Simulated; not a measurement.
Input file:

```yaml
crystal:
  lattice:
    - [2.8989785302, 0.0, 0.0]
    - [0.0, 2.8989785302, 0.0]
    - [0.0, 0.0, 8.1995495088]
  atoms:
    - { symbol: Al, position: [0.0, 0.0, 0.0] }
    - { symbol: Al, position: [0.5, 0.5, 0.25] }
    - { symbol: Au, position: [0.0, 0.0, 0.5] }
    - { symbol: Au, position: [0.5, 0.5, 0.75] }
basis:
  ecutwfc: 420
kpoints:
  mp_grid: { grid: [12, 12, 6] }
hamiltonian:
  xc: pbe
scf:
  occupations: { method: gaussian, width: 0.1 }
output:
  forces: true
  stress: true
  eigenvalues: true
  populations: true
  write_density: true
  write_potential: true
  elf: true
  volumetric_format: npy
relax:
  adjacent_minimum: "off"
  f_tol: 0.01
  max_steps: 45
  cell: { stress_tol: 0.05 }
```

Run as
```bash
dft run input.yaml --threads 2 --pin off --max-ram 5120MiB --backend cpu --events-out ev --progress --plain --runs-dir out
```

Method: DFT PBE, scalar-relativistic, plane waves, PAW.

From the run's log, abridged:

```
Pseudopotentials: kind: paw
Pseudopotential: Al, paw, valence charge 3, recommended cutoff 420 eV (normal)
Pseudopotential: Au, paw, valence charge 19, recommended cutoff 420 eV (normal)
Functional definition: PBE
Crystal: 4 atoms, lattice volume = 68.910 Å³
Basis set: ecut = 420 eV, 1359 PW (Γ), exchange–correlation on 40×40×120 points (8 copies of the dense FFT grid, shifted against one another)
Bands: 27, of which v1, the nominal top of the filled ones, is band 22 counted from 1 (21 counted from 0)
Symmetry: 16 space group operations
Space group: P4/nmm (ITA 129), of the structure as read, at distance tolerance 4.1e-5 Å
k-points: 112 of 864
Initial density: superposition of atomic densities (neutral atoms: chi_scale 0, normalization atom), corrected by the library's trained network
Initial wavefunctions: pseudopotential atomic-orbital guess
Functional: x = pbe(κ = 0.804, μ = 0.21951497), c = pbe(β = 0.06672455)
SCF iter   1: F=—  HF=-27374.090268 eV  |F-HF|=—  |Δ(HF+E_count)|=         —  Δρ=1.91e-3  dr2=2.90e-3  ethr=1.77e-3  ⟨swp⟩=5.8  Hψ=12303  notcnv=0
SCF iter   2: F=—  HF=-27374.091893 eV  |F-HF|=—  |Δ(HF+E_count)|=   1.63e-3  Δρ=1.14e-3  dr2=1.57e-3  ethr=6.58e-6  ⟨swp⟩=2.1  Hψ=5052  notcnv=0
SCF iter   3: F=—  HF=-27374.091879 eV  |F-HF|=—  |Δ(HF+E_count)|=   1.48e-5  Δρ=2.30e-4  dr2=1.46e-5  ethr=3.57e-6  ⟨swp⟩=1.7  Hψ=3107  notcnv=0
SCF iter   4: F=—  HF=-27374.091966 eV  |F-HF|=—  |Δ(HF+E_count)|=   8.70e-5  Δρ=6.32e-5  dr2=6.95e-6  ethr=3.32e-8  ⟨swp⟩=2.0  Hψ=4531  notcnv=0
SCF iter   5: F=—  HF=-27374.091965 eV  |F-HF|=—  |Δ(HF+E_count)|=   4.67e-7  Δρ=1.92e-5  dr2=4.72e-7  ethr=1.58e-8  ⟨swp⟩=1.3  Hψ=3037  notcnv=0
SCF iter   6: F=-27374.091965 eV  HF=-27374.091965 eV  |F-HF|=7.80e-9  |Δ(HF+E_count)|=   1.70e-8  Δρ=5.18e-6  dr2=2.26e-8  ethr=2.27e-10  ⟨swp⟩=10.3  Hψ=19599  notcnv=0
SCF 1 converged in 6 iterations: F = -27374.091965 eV  dr2 = 2.26e-8
relax step   1: F+E_penalty+E_count = -27374.09196502 eV  Δ(F+E_penalty+E_count) = +0.000e0 eV  max|allowed force component| = 1.373e0 eV/Å  Δτ_max = 0.0000 Å  P = -0.255 GPa  Ω = 68.910 Å³  (6 SCF iters, dr2 threshold 1.00e-7 eV, accepted)
Crystal: 4 atoms, lattice volume = 68.667 Å³
Basis set: ecut = 420 eV, 1327 PW (Γ), exchange–correlation on 40×40×120 points (8 copies of the dense FFT grid, shifted against one another)
Initial density: handed on by an earlier stage of this run
Initial wavefunctions: those handed on with the density
SCF iter   1: F=—  HF=-27374.428118 eV  |F-HF|=—  |Δ(HF+E_count)|=         —  Δρ=1.91e-2  dr2=2.85e-1  ethr=6.53e-4  ⟨swp⟩=1.0  Hψ=16535  notcnv=0
SCF iter   2: F=—  HF=-27374.390088 eV  |F-HF|=—  |Δ(HF+E_count)|=   3.80e-2  Δρ=1.04e-2  dr2=1.24e-1  ethr=6.48e-4  ⟨swp⟩=1.0  Hψ=3024  notcnv=0
SCF iter   3: F=—  HF=-27374.369649 eV  |F-HF|=—  |Δ(HF+E_count)|=   2.04e-2  Δρ=1.36e-3  dr2=5.19e-3  ethr=2.81e-4  ⟨swp⟩=2.2  Hψ=4524  notcnv=0
SCF iter   4: F=—  HF=-27374.368920 eV  |F-HF|=—  |Δ(HF+E_count)|=   7.30e-4  Δρ=6.49e-4  dr2=1.35e-3  ethr=1.18e-5  ⟨swp⟩=2.0  Hψ=4119  notcnv=0
SCF iter   5: F=—  HF=-27374.368711 eV  |F-HF|=—  |Δ(HF+E_count)|=   2.08e-4  Δρ=1.39e-4  dr2=2.04e-5  ethr=3.07e-6  ⟨swp⟩=1.8  Hψ=3191  notcnv=0
SCF iter   6: F=—  HF=-27374.368784 eV  |F-HF|=—  |Δ(HF+E_count)|=   7.26e-5  Δρ=4.01e-5  dr2=1.61e-6  ethr=4.63e-8  ⟨swp⟩=2.0  Hψ=4499  notcnv=0
SCF iter   7: F=-27374.368784 eV  HF=-27374.368784 eV  |F-HF|=4.56e-8  |Δ(HF+E_count)|=   5.11e-8  Δρ=1.16e-5  dr2=1.37e-7  ethr=9.09e-10  ⟨swp⟩=9.9  Hψ=21346  notcnv=0
SCF 2 converged in 7 iterations: F = -27374.368784 eV  dr2 = 1.37e-7
relax step   2: F+E_penalty+E_count = -27374.36878378 eV  Δ(F+E_penalty+E_count) = -2.768e-1 eV  max|allowed force component| = 4.973e-2 eV/Å  Δτ_max = 0.1963 Å  P = -0.440 GPa  Ω = 68.667 Å³  energy of the carried Pulay correction = +9.534e-5 eV  (7 SCF iters, dr2 threshold 4.00e-7 eV, accepted)
Crystal: 4 atoms, lattice volume = 67.983 Å³
Basis set: ecut = 420 eV, 1303 PW (Γ), exchange–correlation on 40×40×120 points (8 copies of the dense FFT grid, shifted against one another)
SCF iter   1: F=—  HF=-27374.380737 eV  |F-HF|=—  |Δ(HF+E_count)|=         —  Δρ=2.33e-3  dr2=2.08e-2  ethr=5.33e-5  ⟨swp⟩=1.0  Hψ=15159  notcnv=0
SCF iter   2: F=—  HF=-27374.378903 eV  |F-HF|=—  |Δ(HF+E_count)|=   1.83e-3  Δρ=1.13e-3  dr2=6.17e-3  ethr=4.72e-5  ⟨swp⟩=1.0  Hψ=3024  notcnv=0
SCF iter   3: F=—  HF=-27374.378185 eV  |F-HF|=—  |Δ(HF+E_count)|=   7.18e-4  Δρ=3.01e-4  dr2=6.63e-4  ethr=1.40e-5  ⟨swp⟩=1.3  Hψ=3059  notcnv=0
SCF iter   4: F=—  HF=-27374.378104 eV  |F-HF|=—  |Δ(HF+E_count)|=   8.11e-5  Δρ=1.41e-4  dr2=2.73e-5  ethr=1.51e-6  ⟨swp⟩=1.6  Hψ=3163  notcnv=0
SCF iter   5: F=—  HF=-27374.378163 eV  |F-HF|=—  |Δ(HF+E_count)|=   5.94e-5  Δρ=4.62e-5  dr2=1.47e-6  ethr=6.21e-8  ⟨swp⟩=2.0  Hψ=4303  notcnv=0
SCF iter   6: F=-27374.378163 eV  HF=-27374.378163 eV  |F-HF|=7.56e-9  |Δ(HF+E_count)|=   5.35e-8  Δρ=6.05e-6  dr2=2.86e-8  ethr=9.09e-10  ⟨swp⟩=9.5  Hψ=21451  notcnv=0
SCF 3 converged in 6 iterations: F = -27374.378163 eV  dr2 = 2.86e-8
relax step   3: F+E_penalty+E_count = -27374.37816330 eV  Δ(F+E_penalty+E_count) = -9.380e-3 eV  max|allowed force component| = 6.613e-2 eV/Å  Δτ_max = 0.0055 Å  P = +0.631 GPa  Ω = 67.983 Å³  energy of the carried Pulay correction = +3.651e-4 eV  (6 SCF iters, dr2 threshold 4.00e-7 eV, accepted)
Crystal: 4 atoms, lattice volume = 68.929 Å³
Basis set: ecut = 420 eV, 1319 PW (Γ), exchange–correlation on 40×40×120 points (8 copies of the dense FFT grid, shifted against one another)
SCF iter   1: F=—  HF=-27374.382659 eV  |F-HF|=—  |Δ(HF+E_count)|=         —  Δρ=2.58e-3  dr2=2.36e-2  ethr=4.94e-5  ⟨swp⟩=1.1  Hψ=15060  notcnv=0
SCF iter   2: F=—  HF=-27374.380393 eV  |F-HF|=—  |Δ(HF+E_count)|=   2.27e-3  Δρ=1.22e-3  dr2=6.68e-3  ethr=4.94e-5  ⟨swp⟩=1.0  Hψ=3024  notcnv=0
SCF iter   3: F=—  HF=-27374.379597 eV  |F-HF|=—  |Δ(HF+E_count)|=   7.95e-4  Δρ=3.37e-4  dr2=7.13e-4  ethr=1.52e-5  ⟨swp⟩=1.3  Hψ=3079  notcnv=0
SCF iter   4: F=—  HF=-27374.379508 eV  |F-HF|=—  |Δ(HF+E_count)|=   8.97e-5  Δρ=1.28e-4  dr2=2.08e-5  ethr=1.62e-6  ⟨swp⟩=1.7  Hψ=3159  notcnv=0
SCF iter   5: F=—  HF=-27374.379537 eV  |F-HF|=—  |Δ(HF+E_count)|=   2.93e-5  Δρ=4.32e-5  dr2=2.00e-6  ethr=4.72e-8  ⟨swp⟩=2.0  Hψ=4345  notcnv=0
SCF iter   6: F=-27374.379537 eV  HF=-27374.379537 eV  |F-HF|=9.39e-9  |Δ(HF+E_count)|=   8.80e-8  Δρ=6.42e-6  dr2=3.39e-8  ethr=9.09e-10  ⟨swp⟩=9.5  Hψ=21299  notcnv=0
SCF 4 converged in 6 iterations: F = -27374.379537 eV  dr2 = 3.39e-8
relax step   4: F+E_penalty+E_count = -27374.37953681 eV  Δ(F+E_penalty+E_count) = -1.374e-3 eV  max|allowed force component| = 4.914e-2 eV/Å  Δτ_max = 0.0006 Å  P = -0.834 GPa  Ω = 68.929 Å³  energy of the carried Pulay correction = -7.713e-6 eV  (6 SCF iters, dr2 threshold 4.00e-7 eV, accepted)
Crystal: 4 atoms, lattice volume = 68.572 Å³
Basis set: ecut = 420 eV, 1295 PW (Γ), exchange–correlation on 40×40×120 points (8 copies of the dense FFT grid, shifted against one another)
SCF iter   1: F=—  HF=-27374.382755 eV  |F-HF|=—  |Δ(HF+E_count)|=         —  Δρ=1.52e-3  dr2=4.82e-3  ethr=1.10e-5  ⟨swp⟩=1.7  Hψ=14706  notcnv=0
SCF iter   2: F=—  HF=-27374.382198 eV  |F-HF|=—  |Δ(HF+E_count)|=   5.56e-4  Δρ=7.99e-4  dr2=1.49e-3  ethr=1.10e-5  ⟨swp⟩=1.0  Hψ=3024  notcnv=0
SCF iter   3: F=—  HF=-27374.381939 eV  |F-HF|=—  |Δ(HF+E_count)|=   2.59e-4  Δρ=1.39e-4  dr2=7.01e-5  ethr=3.38e-6  ⟨swp⟩=2.3  Hψ=4222  notcnv=0
SCF iter   4: F=—  HF=-27374.381965 eV  |F-HF|=—  |Δ(HF+E_count)|=   2.57e-5  Δρ=6.63e-5  dr2=5.36e-6  ethr=1.59e-7  ⟨swp⟩=2.3  Hψ=4218  notcnv=0
SCF iter   5: F=-27374.381964 eV  HF=-27374.381964 eV  |F-HF|=2.68e-7  |Δ(HF+E_count)|=   7.48e-7  Δρ=1.57e-5  dr2=3.72e-7  ethr=9.09e-10  ⟨swp⟩=6.7  Hψ=20071  notcnv=0
SCF 5 converged in 5 iterations: F = -27374.381964 eV  dr2 = 3.72e-7
relax step   5: F+E_penalty+E_count = -27374.38196372 eV  Δ(F+E_penalty+E_count) = -2.427e-3 eV  max|allowed force component| = 2.323e-2 eV/Å  Δτ_max = 0.0116 Å  P = -0.174 GPa  Ω = 68.572 Å³  energy of the carried Pulay correction = +1.326e-4 eV  (5 SCF iters, dr2 threshold 4.00e-7 eV, accepted)
Crystal: 4 atoms, lattice volume = 68.382 Å³
SCF iter   1: F=—  HF=-27374.383500 eV  |F-HF|=—  |Δ(HF+E_count)|=         —  Δρ=9.07e-4  dr2=4.04e-3  ethr=9.76e-6  ⟨swp⟩=1.9  Hψ=15980  notcnv=0
SCF iter   2: F=—  HF=-27374.383169 eV  |F-HF|=—  |Δ(HF+E_count)|=   3.31e-4  Δρ=5.15e-4  dr2=1.52e-3  ethr=9.19e-6  ⟨swp⟩=1.0  Hψ=3024  notcnv=0
SCF iter   3: F=—  HF=-27374.382968 eV  |F-HF|=—  |Δ(HF+E_count)|=   2.01e-4  Δρ=1.52e-4  dr2=1.35e-4  ethr=3.45e-6  ⟨swp⟩=1.5  Hψ=3113  notcnv=0
SCF iter   4: F=—  HF=-27374.382966 eV  |F-HF|=—  |Δ(HF+E_count)|=   1.68e-6  Δρ=5.97e-5  dr2=3.21e-6  ethr=3.06e-7  ⟨swp⟩=1.7  Hψ=3207  notcnv=0
SCF iter   5: F=-27374.382966 eV  HF=-27374.382966 eV  |F-HF|=1.10e-7  |Δ(HF+E_count)|=   2.85e-7  Δρ=1.68e-5  dr2=1.84e-7  ethr=9.09e-10  ⟨swp⟩=10.1  Hψ=22165  notcnv=0
SCF 6 converged in 5 iterations: F = -27374.382966 eV  dr2 = 1.84e-7
relax step   6: F+E_penalty+E_count = -27374.38296607 eV  Δ(F+E_penalty+E_count) = -1.002e-3 eV  max|allowed force component| = 1.527e-2 eV/Å  Δτ_max = 0.0033 Å  P = +0.088 GPa  Ω = 68.382 Å³  energy of the carried Pulay correction = +2.075e-4 eV  (5 SCF iters, dr2 threshold 4.00e-7 eV, accepted)
Crystal: 4 atoms, lattice volume = 68.425 Å³
Basis set: ecut = 420 eV, 1277 PW (Γ), exchange–correlation on 40×40×120 points (8 copies of the dense FFT grid, shifted against one another)
SCF iter   1: F=—  HF=-27374.383153 eV  |F-HF|=—  |Δ(HF+E_count)|=         —  Δρ=5.12e-4  dr2=8.29e-5  ethr=1.93e-7  ⟨swp⟩=2.8  Hψ=17401  notcnv=0
SCF iter   2: F=—  HF=-27374.383154 eV  |F-HF|=—  |Δ(HF+E_count)|=   5.79e-7  Δρ=2.99e-4  dr2=3.10e-5  ethr=1.88e-7  ⟨swp⟩=1.0  Hψ=3024  notcnv=0
SCF iter   3: F=—  HF=-27374.383149 eV  |F-HF|=—  |Δ(HF+E_count)|=   4.60e-6  Δρ=3.30e-5  dr2=1.89e-6  ethr=7.04e-8  ⟨swp⟩=2.7  Hψ=5075  notcnv=0
SCF iter   4: F=—  HF=-27374.383149 eV  |F-HF|=—  |Δ(HF+E_count)|=   8.13e-8  Δρ=1.31e-5  dr2=1.87e-7  ethr=4.30e-9  ⟨swp⟩=2.0  Hψ=3774  notcnv=0
SCF iter   5: F=-27374.383149 eV  HF=-27374.383149 eV  |F-HF|=5.66e-9  |Δ(HF+E_count)|=   2.86e-8  Δρ=3.22e-6  dr2=9.04e-9  ethr=1.20e-10  ⟨swp⟩=7.4  Hψ=16953  notcnv=0
SCF 7 converged in 5 iterations: F = -27374.383149 eV  dr2 = 9.04e-9
relax step   7: F+E_penalty+E_count = -27374.38314927 eV  Δ(F+E_penalty+E_count) = -1.832e-4 eV  max|allowed force component| = 8.435e-3 eV/Å  Δτ_max = 0.0021 Å  P = +0.068 GPa  Ω = 68.425 Å³  energy of the carried Pulay correction = +1.904e-4 eV  (5 SCF iters, dr2 threshold 5.27e-8 eV, accepted)
Crystal: 4 atoms, lattice volume = 68.492 Å³
SCF iter   1: F=—  HF=-27374.383176 eV  |F-HF|=—  |Δ(HF+E_count)|=         —  Δρ=2.51e-4  dr2=2.76e-4  ethr=5.80e-7  ⟨swp⟩=2.3  Hψ=13737  notcnv=0
SCF iter   2: F=—  HF=-27374.383158 eV  |F-HF|=—  |Δ(HF+E_count)|=   1.80e-5  Δρ=1.36e-4  dr2=1.01e-4  ethr=5.80e-7  ⟨swp⟩=1.0  Hψ=3024  notcnv=0
SCF iter   3: F=—  HF=-27374.383142 eV  |F-HF|=—  |Δ(HF+E_count)|=   1.52e-5  Δρ=3.30e-5  dr2=6.91e-6  ethr=2.29e-7  ⟨swp⟩=1.6  Hψ=3122  notcnv=0
SCF iter   4: F=—  HF=-27374.383152 eV  |F-HF|=—  |Δ(HF+E_count)|=   9.33e-6  Δρ=1.72e-5  dr2=3.50e-7  ethr=1.57e-8  ⟨swp⟩=2.0  Hψ=3521  notcnv=0
SCF iter   5: F=-27374.383152 eV  HF=-27374.383152 eV  |F-HF|=7.35e-9  |Δ(HF+E_count)|=   5.53e-8  Δρ=4.84e-6  dr2=1.32e-8  ethr=4.83e-11  ⟨swp⟩=6.1  Hψ=19162  notcnv=0
SCF 8 converged in 5 iterations: F = -27374.383152 eV  dr2 = 1.32e-8
relax step   8: F+E_penalty+E_count = -27374.38315174 eV  Δ(F+E_penalty+E_count) = -2.472e-6 eV  max|allowed force component| = 9.665e-4 eV/Å  Δτ_max = 0.0015 Å  P = -0.023 GPa  Ω = 68.492 Å³  energy of the carried Pulay correction = +1.639e-4 eV  (5 SCF iters, dr2 threshold 2.12e-8 eV, accepted)
Basis set: ecut = 420 eV, 1277 PW (Γ), exchange–correlation on 40×40×108 points (8 copies of the dense FFT grid, shifted against one another)
Initial wavefunctions: pseudopotential atomic-orbital guess (no wavefunctions were taken with the density)
SCF iter   1: F=—  HF=-27374.383269 eV  |F-HF|=—  |Δ(HF+E_count)|=         —  Δρ=1.94e-4  dr2=1.49e-6  ethr=1.31e-7  ⟨swp⟩=3.0  Hψ=19920  notcnv=0
SCF iter   2: F=—  HF=-27374.383309 eV  |F-HF|=—  |Δ(HF+E_count)|=   3.98e-5  Δρ=9.90e-5  dr2=3.74e-7  ethr=3.38e-9  ⟨swp⟩=2.1  Hψ=4574  notcnv=0
SCF iter   3: F=—  HF=-27374.383325 eV  |F-HF|=—  |Δ(HF+E_count)|=   1.59e-5  Δρ=3.81e-6  dr2=2.60e-9  ethr=8.50e-10  ⟨swp⟩=2.1  Hψ=4633  notcnv=0
SCF iter   4: F=—  HF=-27374.383325 eV  |F-HF|=—  |Δ(HF+E_count)|=   1.21e-8  Δρ=1.06e-6  dr2=5.82e-10  ethr=5.90e-12  ⟨swp⟩=2.1  Hψ=5066  notcnv=0
SCF iter   5: F=—  HF=-27374.383325 eV  |F-HF|=—  |Δ(HF+E_count)|=  2.51e-10  Δρ=2.40e-7  dr2=8.27e-11  ethr=1.32e-12  ⟨swp⟩=2.2  Hψ=5089  notcnv=0
SCF iter   6: F=-27374.383325 eV  HF=-27374.383325 eV  |F-HF|=2.91e-11  |Δ(HF+E_count)|=  1.09e-11  Δρ=1.04e-7  dr2=2.37e-11  ethr=1.00e-12  ⟨swp⟩=5.1  Hψ=12513  notcnv=0
SCF 9 converged in 6 iterations: F = -27374.383325 eV  dr2 = 2.37e-11
SCF converged after 6 iterations
Free energy (F): -27374.383325 eV
Harris-Foulkes:  -27374.383325 eV  (|F-HF|=2.91e-11)
Internal energy: -27374.375707 eV  (E = F + TS)
E sigma→0 (E₀):  -27374.379516 eV
Entropy (-TS):   -0.007618 eV (-1.905 meV/atom)
Fermi energy:    14.357815 eV
--- Per-component energies (eV) ---
  E_band       = -618.798131
  E_kinetic    = 1254.939175
  E_local      = -6716.539106  (includes V_loc(G=0)·N_el)
  E_nonlocal   = 164.979885
  E_hartree    = 3008.160310
  E_xc         = -536.509099
  E_vxc        = -609.817241  (∫ρ·V_xc dr)
  E_paw        = -20346.453516  (= ΣΔE_a)
  E_vpaw       = -728.683910  (= ΣTr[D̂ρ^β])
  E_aug_tail   = 0.002825  (compensation charges beyond the density's cutoff)
  E_ewald      = -4202.956181
  E_smearing   = -0.007618  (= −TS)
--- Forces (eV/Å), atoms counted from 1 ---
  atom   1  Al     0.00000000     0.00000000    -0.00103673
  atom   2  Al     0.00000000     0.00000000     0.00103673
  atom   3  Au     0.00000000     0.00000000    -0.00092213
  atom   4  Au     0.00000000     0.00000000     0.00092213
--- Stress (GPa, compression-positive) ---
       -0.020855       0.000000       0.000000
        0.000000      -0.020855       0.000000
        0.000000       0.000000      -0.043719
  P = ⅓ Tr σ = -0.0285 GPa (-0.285 kbar)
--- Band table (eV; the first three rows and the last of 112) ---
  k-point 0: bands = ["-91.7992", "-91.7969", "-43.2648", "-43.2189", "-43.1970", "-43.1970", "-43.1818", "-43.1818", "3.5462", "5.6678", "6.7386", "7.8347", "8.3304", "8.4046", "9.7003", "9.7003", "9.8640", "10.5961", "10.5961", "10.7197", "11.0072", "14.0727", "17.4295", "19.7857", "19.7857", "20.1665", "23.0318"]
  k-point 1: bands = ["-91.7992", "-91.7969", "-43.2648", "-43.2190", "-43.1970", "-43.1970", "-43.1818", "-43.1818", "3.6155", "5.3522", "6.9497", "7.8355", "8.4036", "8.5007", "9.7023", "9.7023", "9.9283", "10.5929", "10.5929", "10.7198", "11.0072", "13.4262", "18.1840", "19.8601", "19.8601", "20.1850", "22.6004"]
  k-point 2: bands = ["-91.7992", "-91.7969", "-43.2648", "-43.2190", "-43.1970", "-43.1970", "-43.1818", "-43.1818", "3.8073", "4.8460", "7.1628", "7.8372", "8.4014", "8.8749", "9.7063", "9.7063", "10.2286", "10.5865", "10.5865", "10.7198", "11.0071", "12.2533", "19.6790", "20.0417", "20.0417", "20.2233", "22.0063"]
  k-point 111: bands = ["-91.7931", "-91.7931", "-43.2747", "-43.2747", "-43.2522", "-43.2522", "-43.2280", "-43.2280", "7.3890", "7.3890", "8.0044", "8.0044", "8.9467", "8.9467", "10.0343", "10.0343", "11.7736", "11.7736", "13.3853", "13.3853", "13.9178", "13.9178", "13.9950", "13.9950", "17.1189", "17.1189", "18.8391"]
--- Relaxed structure (8 steps of the walk, 8 accepted, 1 SCFs on fresh bases) ---
  F+E_penalty+E_count = -27374.38332486 eV   max|allowed force component| = 1.037e-3 eV/Å   (the final SCF, on the basis selected at the relaxed cell)
  cell:  # Å, volume = 68.4923 Å³
    - [2.97185935, 0.0, 0.0]
    - [0.0, 2.97185935, 0.0]
    - [0.0, 0.0, 7.75505789]
  atoms:
    - { symbol: Al, position: [0.0, 0.0, -0.00555808] }
    - { symbol: Al, position: [0.50000000, 0.50000000, 0.25555808] }
    - { symbol: Au, position: [0.0, 0.0, 0.47750831] }
    - { symbol: Au, position: [0.50000000, 0.50000000, 0.77249168] }
--- Löwdin populations: 4 sites ---
  site symbol q [e]
     0     Al      3.2222
     1     Al      3.2222
     2     Au     18.6075
     3     Au     18.6075
  spilling = 0.007741 (of n_electrons = 44.000000)
```

The relaxation met its thresholds.

The run took 59 s on 2 threads of Intel(R) Xeon(R) Processor @ 2.70GHz (shared host), peak memory 0.51 GiB.

Spin–orbit coupling is left out, which can shift energies with elements as heavy as these.